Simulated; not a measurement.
The system is KCaF3.

```
Ca K F
1.0
     4.48173    0.00000    0.00000
     0.00000    4.48173    0.00000
     0.00000    0.00000    4.48173
Ca K F
1 1 3
Direct
  0.00000 0.00000 0.00000
  0.50000 0.50000 0.50000
  0.50000 0.00000 0.00000
  0.00000 0.00000 0.50000
  0.00000 0.50000 0.00000
```

The cell comes from a database or a generator and needn't be the stable form of this composition.

```yaml
Program: an electronic-structure code
Task: relaxation of cell and atoms
Functional: PBE
Dispersion: D3(BJ)
Potentials_or_basis: built-in PAW
Cutoff: "420 eV (not typed: the program's choice for these potentials)"
k_mesh: 6 × 6 × 6
Occupations: fermi-dirac, width 0.05 eV
Spin: no spin polarisation
```

At the start: volume 18.00 Å³/atom.

**Question.** How do energy, volume and symmetry change on relaxing?

**Answer.** It ends after 6 steps and the volume is 17.51 Å³/atom (-2.7 %); space group Pm-3m (No. 221, to 0.05 Å).

Step by step:
```
step  energy change (eV)  largest force (eV/Å)  volume (Å³)
   1              0.0000                0.0000        90.02
   2             -0.0140                0.0000        88.13
   3             -0.0152                0.0000        87.75
   4             -0.0104                0.0000        87.75
   5             -0.0110                0.0000        87.56
   6             -0.0107                0.0000        87.56
```

Final structure:
```
Ca K F
1.0
     4.44049    0.00000    0.00000
     0.00000    4.44049    0.00000
     0.00000    0.00000    4.44049
Ca K F
1 1 3
Direct
  0.00000 0.00000 0.00000
  0.50000 0.50000 0.50000
  0.50000 0.00000 0.00000
  0.00000 0.00000 0.50000
  0.00000 0.50000 0.00000
```

Caveat: the plane-wave basis is chosen anew once the cell has moved, so the energies of steps on either side of that aren't comparable; the pressure holds a Pulay correction of +0.4 GPa for the finite cutoff.

Time and hardware: the PBE+D3(BJ) cell relaxation behind this (5 atoms in its input) took 7 s of wall time on 2 threads of Intel Xeon Platinum 8375C (Ice Lake), with a peak memory of 0.43 GiB. The command was `dft run input.yaml --threads 2 --pin off --max-ram 5632MiB --backend cpu --events-out ev --progress --plain --runs-dir out`. The host was shared, and the program was a development build.
